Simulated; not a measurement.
# LuB2Ru3: In on a Lu site

All numbers are calculated (PBEsol, no spin polarisation, no spin-orbit coupling; PAW set soft_2, 420 eV, k-mesh 4×4×4 shifted by half a step), not measured.

The relaxed host crystal (no gap at this level of theory):

```cif
data_structure
_symmetry_space_group_name_H-M 'P 1'
_symmetry_Int_Tables_number 1
_cell_length_a 5.4152
_cell_length_b 5.4152
_cell_length_c 2.9914
_cell_angle_alpha 90.000
_cell_angle_beta 90.000
_cell_angle_gamma 120.000
_cell_volume 75.97
loop_
_atom_site_label
_atom_site_type_symbol
_atom_site_fract_x
_atom_site_fract_y
_atom_site_fract_z
_atom_site_occupancy
Lu1 Lu 0.00000 0.00000 0.00000 1
B1 B 0.33333 0.66667 0.00000 1
B2 B 0.66667 0.33333 0.00000 1
Ru1 Ru 0.50000 0.00000 0.50000 1
Ru2 Ru 0.50000 0.50000 0.50000 1
Ru3 Ru 0.00000 0.50000 0.50000 1
```

Supercell of 18 atoms, rows of the matrix [[1,0,1],[0,1,1],[-1,-1,1]] times the cell vectors; In on a Lu site at (0.000, 0.000, 0.000) in fractions of the cell above. Atoms are relaxed at the host's cell. The cell loses 1 of its 3 Lu, so this is a heavily doped crystal.

**Question.** How does the lattice relax around the defect?

**Answer.** Nearest atoms to the In atom: in the perfect crystal Lu 2.99 Å, Lu 2.99 Å, Ru 3.09 Å, Ru 3.09 Å, Ru 3.09 Å, Ru 3.09 Å, Ru 3.09 Å, Ru 3.09 Å; relaxed Lu 2.96 Å, Lu 2.96 Å, Ru 3.06 Å, Ru 3.06 Å, Ru 3.06 Å, Ru 3.06 Å, Ru 3.06 Å, Ru 3.06 Å.

| charge | gap of the cell on the mesh (eV) |
| --- | --- |
| 0 | 0.00 |

Formation energy of the neutral defect: 2.42 eV, taking atoms from and to the elements' standard states (no corrections for gases), so it belongs to those chemical potentials alone.

Relaxed cell at charge 0:

```
LuB2Ru3 In_Lu charge 0
1.0
     5.4152    0.0000    2.9914
    -2.7076    4.6897    2.9914
    -2.7076   -4.6897    2.9914
In Lu B Ru
1 2 6 9
Direct
  0.3333 0.3333 0.3333
  0.6634 0.6634 0.6634
  0.0032 0.0032 0.0032
  0.9909 0.3333 0.6758
  0.3333 0.6758 0.9909
  0.6758 0.9909 0.3333
  0.6758 0.3333 0.9909
  0.9909 0.6758 0.3333
  0.3333 0.9909 0.6758
  0.5083 0.0085 0.0085
  0.8333 0.3333 0.3333
  0.1584 0.6582 0.6582
  0.3333 0.3333 0.8333
  0.6582 0.6582 0.1584
  0.0085 0.0085 0.5083
  0.6582 0.1584 0.6582
  0.0085 0.5083 0.0085
  0.3333 0.8333 0.3333
```

Caveats: small supercell, so energies and levels can be off by tenths of an eV; the atoms kept the symmetry of the start, so a distorted state could lie lower.

Indium fits into the Lu site with only a slight contraction towards its Ru and axial Lu neighbours, as expected for a somewhat smaller atom held in a stiff Ru–B framework. Size alone doesn't explain the whole pattern, however: the relaxed coordinates show the surrounding in-plane B atoms moving away from In. This probably reflects the loss of the attraction between electropositive Lu and boron, together with repulsion from the filled In 5s shell, while In–Ru contacts can still gain from p–d mixing. Along the c axis, the Lu atoms shift towards In and so lengthen the remaining Lu–Lu contact, which suggests some relief of the strongly compressed Lu chain.

The positive formation energy of 2.42 eV means that exchanging elemental In for lattice Lu is unfavourable, consistent with In replacing Lu's 5d participation in bonding poorly. Similar trivalent character therefore doesn't make the two atoms chemically interchangeable. The zero gap fits a substituted cell that stays metallic, but doesn't show how In changes the density of states at the Fermi level.

Wall-clock times, where recorded: PBEsol single point (18 atoms), 5.7 s; PBEsol cell relaxation (6 atoms), 11 s; PBEsol relaxation (18 atoms), 21 s. They ran on 8 threads of Arm Neoverse V2. Launch command: `dft run input.yaml --threads 8 --pin off --max-ram 14336MiB --backend cpu --events-out ev --progress --plain --runs-dir out`. The times give a sense of scale, and aren't a controlled comparison. The machines were shared, and the program was a development build.
